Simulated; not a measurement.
The system is CuO.

```
Cu O
1.0
     4.16094    0.00000    0.00000
     0.00000    4.16094    0.00000
     0.00000    0.00000    3.88764
Cu O
3 3
Direct
  0.50000 0.00000 0.50000
  0.00000 0.50000 0.50000
  0.00000 0.00000 0.00000
  0.00000 0.00000 0.50000
  0.50000 0.00000 0.00000
  0.00000 0.50000 0.00000
```

Measurements of this composition are mostly on another form, of space group No. 15.

Base run:

| Item | Value |
| --- | --- |
| Program | unnamed code |
| Functional | PBEsol |
| Potentials or basis | built-in PAW |
| Cutoff | 420 eV |
| Density cutoff | 1680 eV |
| k mesh | 7 × 7 × 7 |
| Occupations | fermi-dirac, width 0.05 eV |
| Spin | no spin polarisation |
| Hubbard terms | Cu d U = 5.3 eV |

Its results: band gap on the k mesh none (metal or under the smearing width); pressure -2.4 GPa.

Problem. The run is repeated on the same cell with these changes: functional from PBEsol to LDA; hubbard terms from Cu d U = 5.3 eV to none; hubbard projectors from ortho-atomic (the default) to none. What comes out?

Solution. Band gap on the k mesh none (metal or under the smearing width); pressure -11.5 GPa.

Several settings changed at once, so the effect can't be laid on one alone.

Caveats: an odd number of electrons without spin polarisation forces a metal; a magnetic or distorted state may lie lower; the run has no spin polarisation; the PAW data sets come from PBE, with cores solved anew for the run's functional, which leaves a small shift of forces and pressure; U without spin polarisation on a metal has little footing (some runs); semilocal functionals often make such compounds metallic where correlation or magnetic order opens a gap, which also shifts bond lengths (some runs).

Not every run made on this cell is shown here.

Of two timed runs behind this (inputs of 6 atoms), the shorter needed 12 s of wall time and the longer 16 s, on 2 threads of Arm Neoverse V1 or Arm Neoverse V2. Of these: PBEsol+U band structure, 16 s. Launch command: `dft run input.yaml --threads 2 --pin off --max-ram 5632MiB --backend cpu --events-out ev --progress --plain --runs-dir out`. The hosts were shared, and the program was a development build.
